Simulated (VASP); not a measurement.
# CuO (Tenorite) (C2/c) in VASP: a series of runs

The runs below take CuO (Tenorite) through single point, with revPBE+D3(BJ).

All numbers are computed with VASP 6.6.1; they aren't measurements. Logs are shortened: lines on timing, memory, paths and dates and some standing lists are left out, and cuts for length are marked.

## 1. The crystal as given

The structure is monoclinic, space group C2/c (No. 15). The conventional cell has a = 4.715 Å, b = 3.445 Å, c = 5.163 Å, α = 90.00°, β = 99.54°, γ = 90.00°. Cu (site symmetry -1) has 4 O at 1.96 to 1.97 Å as nearest neighbours. O (site symmetry 2) has 4 Cu at 1.96 to 1.97 Å as nearest neighbours.

## 2. Single point, revPBE+D3(BJ)

INCAR reads:

```
SYSTEM = CuO
PREC = Accurate ; ENCUT = 520
EDIFF = 1E-6 ; ISMEAR = -1
SIGMA = 0.05 ; LREAL = .FALSE.
LASPH = .TRUE. ; NELM = 100
ALGO = Fast ; ISIF = 2
LWAVE = .FALSE. ; LCHARG = .TRUE.
GGA = RE ; IVDW = 12
LELF = .TRUE. ; LVHAR = .TRUE.
NBANDS = 25
```

KPOINTS reads:

```
regular mesh
0
G
  10 10 5
  0 0 0
```

POSCAR reads:

```
CuO
1.0
    2.3573593924     -1.7226334429      0.0000000000
    2.3573593924      1.7226334429      0.0000000000
   -0.8556569116      0.0000000000      5.0913661947
Cu O
2 2
Direct
    0.5000000000      0.0000000000      0.5000000000
    0.0000000000      0.5000000000      0.0000000000
    0.4184000000      0.5816000000      0.7500000000
    0.5816000000      0.4184000000      0.2500000000
```

Potentials or basis: VASP PAW PBE potentials, release 64 (Cu, O).

On the command line:

```console
$ cat potpaw_PBE.64/Cu/POTCAR potpaw_PBE.64/O/POTCAR > POTCAR
$ mpirun -np 1 vasp_std > vasp.out
```

OUTCAR:

```text
SYSTEM = CuO
   PREC = Accurate
   ENCUT = 520
   EDIFF = 1E-6
   ISMEAR = -1
   LREAL = .FALSE.
   LASPH = .TRUE.
   NELM = 100
   ISIF = 2
   GGA = RE
   IVDW = 12
 IVDW          = 12

 ion  position               nearest neighbor table
   1  0.500  0.000  0.500-   3 1.96   4 1.96   4 1.97   3 1.97
   2  0.000  0.500  0.000-   4 1.96   3 1.96   4 1.97   3 1.97
   3  0.418  0.582  0.750-   2 1.96   1 1.96   2 1.97   1 1.97
   4  0.582  0.418  0.250-   1 1.96   2 1.96   2 1.97   1 1.97

  LATTYP: Found a base centered monoclinic cell.
 ALAT       =     4.7147187848
 B/A-ratio  =     0.7307470590
 C/A-ratio  =     1.0950317057
 COS(beta)  =    -0.1657361228

  Lattice vectors:

 A1 = (   2.3573593924,  -1.7226334429,   0.0000000000)
 A2 = (   2.3573593924,   1.7226334429,   0.0000000000)
 A3 = (  -0.8556569116,   0.0000000000,   5.0913661947)

Analysis of symmetry for initial positions (statically):
=====================================================================
 Subroutine PRICEL returns:
 Original cell was already a primitive cell.

 Routine SETGRP: Setting up the symmetry group for a
 base centered monoclinic supercell.

 Subroutine GETGRP returns: Found  4 space group operations
 (whereof  2 operations were pure point group operations)
 out of a pool of  4 trial point group operations.

The static configuration has the point symmetry S_2 .
 The point group associated with its full space group is C_2h.

Analysis of symmetry for dynamics (positions and initial velocities):
=====================================================================
 Subroutine PRICEL returns:
 Original cell was already a primitive cell.

 Routine SETGRP: Setting up the symmetry group for a
 base centered monoclinic supercell.

 Subroutine GETGRP returns: Found  4 space group operations
 (whereof  2 operations were pure point group operations)
 out of a pool of  4 trial point group operations.

The dynamic configuration has the point symmetry S_2 .
 The point group associated with its full space group is C_2h.

 Subroutine INISYM returns: Found  4 space group operations
 (whereof  2 operations are pure point group operations),
 and found     1 'primitive' translations

----------------------------------------------------------------------------------------

                                     Primitive cell

  volume of cell :      41.3507

  direct lattice vectors                    reciprocal lattice vectors
     2.357359392 -1.722633443  0.000000000     0.212101728 -0.290253276  0.035645896
     2.357359392  1.722633443  0.000000000     0.212101728  0.290253276  0.035645896
    -0.855656912  0.000000000  5.091366195     0.000000000  0.000000000  0.196410936

  length of vectors
     2.919693354  2.919693354  5.162766553     0.361254394  0.361254394  0.196410936

  position of ions in fractional coordinates (direct lattice)
     0.500000000  1.000000000  0.500000000
     1.000000000  0.500000000  0.000000000
     0.418400000  0.581600000  0.750000000
     0.581600000  0.418400000  0.250000000

  ion indices of the primitive-cell ions
   primitive index   ion index
                 1           1
                 2           2
                 3           3
                 4           4

----------------------------------------------------------------------------------------

 KPOINTS: regular mesh

Automatic generation of k-mesh.
 Grid dimensions read from file:
 generate k-points for:   10   10    5

 Generating k-lattice:

  Cartesian coordinates                     Fractional coordinates (reciprocal lattice)
     0.021210173 -0.029025328  0.003564590     0.100000000  0.000000000 -0.000000000
     0.021210173  0.029025328  0.003564590     0.000000000  0.100000000 -0.000000000
     0.000000000  0.000000000  0.039282187     0.000000000  0.000000000  0.200000000

  Length of vectors
     0.036125439  0.036125439  0.039282187

  Shift w.r.t. Gamma in fractional coordinates (k-lattice)
     0.000000000  0.000000000  0.000000000

 Subroutine IBZKPT returns following result:
 ===========================================

 Found    141 irreducible k-points:

 Following reciprocal coordinates:
            Coordinates               Weight
  0.000000  0.000000  0.000000      1.000000
  0.100000 -0.000000  0.000000      4.000000
  0.200000 -0.000000  0.000000      4.000000
  0.300000  0.000000 -0.000000      4.000000
  0.400000 -0.000000  0.000000      4.000000
  0.500000  0.000000 -0.000000      2.000000
[... 16 lines left out ...]
  0.300000  0.300000  0.000000      2.000000
  0.400000  0.300000  0.000000      4.000000
 [... further k-points ...]
   k-points           NKPTS =    141   k-points in BZ     NKDIM =    141   number of bands    NBANDS=     25
   number of dos      NEDOS =    301   number of ions     NIONS =      4
   total plane-waves  NPLWV =  23040
   dimension x,y,z NGX =    24 NGY =   24 NGZ =   40
   dimension x,y,z NGXF=    48 NGYF=   48 NGZF=   80
   ions per type =               2   2
   NGX,Y,Z   is equivalent  to a cutoff of  13.67, 13.67, 12.88 a.u.
   NGXF,Y,Z  is equivalent  to a cutoff of  27.33, 27.33, 25.76 a.u.
 SYSTEM =  CuO
   PREC   = accura    normal or accurate (medium, high low for compatibility)
   ISTART =      0    job   : 0-new  1-cont  2-samecut
   ICHARG =      2    charge: 1-file 2-atom 10-const
   ISPIN  =      1    spin polarized calculation?
   LNONCOLLINEAR =      F non collinear calculations
   LSORBIT =      F    spin-orbit coupling
   LASPH  =      T    aspherical Exc in radial PAW
   ENCUT  =  520.0 eV  38.22 Ry    6.18 a.u.   5.43  5.43  9.60*2*pi/ulx,y,z
   NELM   =    100;   NELMIN=  2; NELMDL= -5     # of ELM steps
   EDIFF  = 0.1E-05   stopping-criterion for ELM
   LREAL  =      F    real-space projection
   EDIFFG = 0.1E-04   stopping-criterion for IOM
   NSW    =      0    number of steps for IOM
   IBRION =     -1    ionic relax: 0-MD 1-quasi-New 2-CG
   NFREE  =      0    steps in history (QN), initial steepest desc. (CG)
   ISIF   =      2    stress and relaxation
   ISYM   =      2    0-nonsym 1-usesym 2-fastsym
   POTIM  = 0.5000    time-step for ionic-motion
   TEBEG  =    0.0;   TEEND  =   0.0 temperature during run
   PSTRESS=    0.0 pullay stress
   NELECT =      34.0000    total number of electrons
   NUPDOWN=      -1.0000    fix difference up-down
   EMIN   =  10.00;   EMAX   =-10.00  energy-range for DOS
   EFERMI =   0.00;   METHOD = LEGACY
   ISMEAR =    -1;   SIGMA  =   0.05  broadening in eV -4-tet -1-fermi 0-gaus
   EFERMI_NEDOS =   21; number of points for ismear=-14 and -15
   IALGO  =     68    algorithm
   IMIX   =      4    mixing-type and parameters
     AMIX     =   0.40;   BMIX     =  1.00
     AMIX_MAG =   1.60;   BMIX_MAG =  1.00
  volume/ion in A,a.u.               =      10.34        69.76
  Fermi-wavevector in a.u.,A,eV,Ry     =   1.533699  2.898271 32.004068  2.352233
  Thomas-Fermi vector in A             =   2.640730
   LORBIT       =      0    0 simple, 1 ext, 2 COOP (PROOUT), +10 PAW based schemes
   GGA     = RE    functional components
   LHFCALC =     F    Hartree Fock is set to
   AEXX    =    0.0000 exact exchange contribution
   IVDW    =    12    specifies the selected vdW correction
   LEPSILON=     F    determine dielectric tensor
   LRPA    =     F    only Hartree local field effects (RPA)
 non-spin polarized calculation
 RMM-DIIS sequential band-by-band and
  energy-cutoff  :      520.00
  volume of cell :       41.35
 maximum number of plane-waves:      1137
 NGX is ok and might be reduce to    24
   NGX = 11   NGY = 11   NGZ = 19

 number of electron      34.0000009 magnetization

 Free energy of the ion-electron system (eV)
  ---------------------------------------------------
  ext. energy  EPLUGINS =         0.00000000
  ---------------------------------------------------
  free energy    TOTEN  =       -18.06806877 eV

  energy without entropy =      -18.04847889  energy(sigma->0) =      -18.05827383

 E-fermi :   5.5827     XC(G=0): -11.6473

 val. band max:        5.5823894423   @ k =   0.5000   0.2000   0.4000
 cond. band min:       5.5840751619   @ k =   0.5000   0.1000   0.2000
 fundamental gap:      0.0016857196
 Fermi energy:         5.5827296381

 k-point     1 :       0.0000    0.0000    0.0000
  band No.  band energies     occupation
      1     -14.2361      2.00000
      2     -12.9787      2.00000
      3      -2.3571      2.00000
      4       0.1708      2.00000
      5       0.5597      2.00000
      6       2.3713      2.00000
[... 17 lines left out ...]
     24      21.9557      0.00000
     25      22.2523      0.00000

 k-point     2 :       0.1000   -0.0000    0.0000
  band No.  band energies     occupation
      1     -14.1722      2.00000
      2     -12.9579      2.00000
      3      -2.2496      2.00000
      4       0.1555      2.00000
      5       0.5327      2.00000
      6       1.6170      2.00000
[... 17 lines left out ...]
     24      21.4461      0.00000
     25      22.6510      0.00000

 k-point     3 :       0.2000   -0.0000    0.0000
  band No.  band energies     occupation
      1     -13.9986      2.00000
      2     -12.9028      2.00000
      3      -1.9615      2.00000
      4       0.0982      2.00000
      5       0.4024      2.00000
      6       0.6267      2.00000
[... 552 lines left out ...]
 k-point    23 :       0.3000    0.3000    0.0000
  band No.  band energies     occupation
      1     -13.4859      2.00000
      2     -12.7837      2.00000
      3      -1.0455      2.00000
      4      -0.5810      2.00000
      5       0.3957      2.00000
      6       0.4371      2.00000
[... 17 lines left out ...]
     24      20.0806      0.00000
     25      20.6047      0.00000

 k-point    24 :       0.4000    0.3000    0.0000
  band No.  band energies     occupation
      1     -13.3097      2.00000
      2     -12.7380      2.00000
      3      -1.0565      2.00000
      4      -0.7616      2.00000
      5       0.2027      2.00000
      6       0.3810      2.00000
[... 17 lines left out ...]
     24      18.8794      0.00000
     25      19.9966      0.00000

 [... further k-points ...]

------------------------ aborting loop because EDIFF is reached ----------------------------------------

 Edisp (eV)   -2.17806

 E8    (eV) :    -1.4333

  FORCE on cell =-STRESS in cart. coord.  units (eV):
  Direction    XX          YY          ZZ          XY          YZ          ZX
  --------------------------------------------------------------------------------------
  -------------------------------------------------------------------------------------
  Total      -0.50498    -0.14798    -0.62097     0.00000     0.00000    -0.29150
  in kB     -19.56601    -5.73362   -24.06023     0.00000     0.00000   -11.29447
  external pressure =      -16.45 kB  Pullay stress =        0.00 kB

 VOLUME and BASIS-vectors are now :
 -----------------------------------------------------------------------------
  energy-cutoff  :      520.00
  volume of cell :       41.35
      direct lattice vectors                 reciprocal lattice vectors
     2.357359392 -1.722633443  0.000000000     0.212101728 -0.290253276  0.035645896
     2.357359392  1.722633443  0.000000000     0.212101728  0.290253276  0.035645896
    -0.855656912  0.000000000  5.091366195     0.000000000  0.000000000  0.196410936

 POSITION                                       TOTAL-FORCE (eV/Angst)
 -----------------------------------------------------------------------------------
      0.75085     -0.86132      2.54568         0.000000     -0.000000      0.000000
      1.17868      0.86132      0.00000         0.000000      0.000000      0.000000
      1.71562      0.28113      3.81852        -0.000000     -0.232457      0.000000
      2.14345     -0.28113      1.27284         0.000000      0.232457      0.000000
 -----------------------------------------------------------------------------------
    total drift:                                0.000000      0.000000     -0.000000

  FREE ENERGIE OF THE ION-ELECTRON SYSTEM (eV)
  ---------------------------------------------------
  free  energy   TOTEN  =       -20.2461327149 eV

  energy  without entropy=      -20.2265428345  energy(sigma->0) =      -20.23633777
```

It took 1.8 min on 1 thread of AMD EPYC 9R14 (Zen 4), shared host; peak memory 0.22 GiB.

Results:

* Free energy: -20.2461 eV
* Pressure: -1.6 GPa
* Largest force: 0.232 eV/Å
* Band gap on the k mesh: none (metal or under the smearing width)
* Dispersion energy per atom: -0.545 eV

Forces in eV/Å, atoms in the order of the input:
```
Cu   0.000  0.000  0.000
Cu   0.000  0.000  0.000
O    0.000 -0.232  0.000
O    0.000  0.232  0.000
```

Levels at points of the mesh, in eV from the Fermi level:
```tsv
k point	band 14	band 15	band 16	band 17	band 18	band 19	band 20	band 21
(0.00, 0.00, 0.00)	-2.17	-2.12	-1.63	0.21	0.92	1.68	6.08	8.11
(0.50, 0.00, 0.00)	-1.57	-1.47	-1.39	0.01	0.26	4.95	6.30	6.92
(0.50, 0.50, 0.00)	-2.08	-1.65	-1.20	-0.65	1.05	3.47	7.11	8.55
```

Caveat: the PAW data sets were made with another functional, which shifts forces and pressure a little; the run has no spin polarisation; semilocal functionals often make such compounds metallic where correlation or magnetic order opens a gap, which also shifts bond lengths; pairwise dispersion overbinds metals, which lowers pressure and volume. With open d or f shells a metallic result of revPBE can be an artefact of self-interaction; +U or a hybrid may open a gap.

## 3. Single point, revPBE+D3(BJ)

This run uses another cell than the first one, of 10.13 Å³/atom, 0.980 times its volume.

INCAR reads:

```
SYSTEM = CuO
PREC = Accurate
ENCUT = 520
EDIFF = 1E-6
ISMEAR = -1
SIGMA = 0.05
LREAL = .FALSE.
LASPH = .TRUE.
NELM = 100
ALGO = Fast
ISIF = 2
LWAVE = .FALSE.
LCHARG = .FALSE.
GGA = RE
IVDW = 12
NBANDS = 25
```

KPOINTS reads:

```
Automatic mesh
0
G
  10 10 5
  0 0 0
```

POSCAR reads:

```
CuO
1.0
    2.3418500000     -1.7113000000      0.0000000000
    2.3418500000      1.7113000000      0.0000000000
   -0.8500274268      0.0000000000      5.0578693947
Cu O
2 2
Direct
    0.5000000000      0.0000000000      0.5000000000
    0.0000000000      0.5000000000      0.0000000000
    0.4184000000      0.5816000000      0.7500000000
    0.5816000000      0.4184000000      0.2500000000
```

Potentials or basis: VASP PAW PBE potentials, release 64 (Cu, O).

On the command line:

```console
$ cat potpaw_PBE.64/Cu/POTCAR potpaw_PBE.64/O/POTCAR > POTCAR
$ mpirun -np 1 vasp_std > vasp.out
```

It took 100 s on 1 thread of AMD EPYC 9R14 (Zen 4), shared host; peak memory 0.22 GiB.

Results (log left out):

- Free energy: -20.2455 eV
- Pressure: 1.7 GPa
- Largest force: 0.170 eV/Å
- Band gap on the k mesh: none (metal or under the smearing width)
- Dispersion energy per atom: -0.556 eV

Forces in eV/Å, atoms in the order of the input:
```
Cu   0.000  0.000  0.000
Cu   0.000  0.000  0.000
O    0.000 -0.170  0.000
O    0.000  0.170  0.000
```

Stress tensor (GPa, compression positive):
```
 1.54  0.00 -1.61
 0.00  1.96  0.00
-1.61  0.00  1.54
```

Levels at points of the mesh, in eV from the Fermi level:
```
           k point  band 13  band 14  band 15  band 16  band 17  band 18  band 19  band 20  band 21  band 22
(0.00, 0.00, 0.00)    -2.40    -2.23    -2.17    -1.67     0.21     0.94     1.75     6.09     8.22    13.46
(0.50, 0.00, 0.00)    -2.06    -1.62    -1.52    -1.43     0.01     0.25     4.94     6.38     7.01    11.20
(0.50, 0.50, 0.00)    -2.16    -2.14    -1.67    -1.23    -0.67     1.07     3.41     7.18     8.58    10.11
```

Caveat: the PAW data sets were made with another functional, which shifts forces and pressure a little; the run has no spin polarisation; semilocal functionals often make such compounds metallic where correlation or magnetic order opens a gap, which also shifts bond lengths; pairwise dispersion overbinds metals, which lowers pressure and volume.
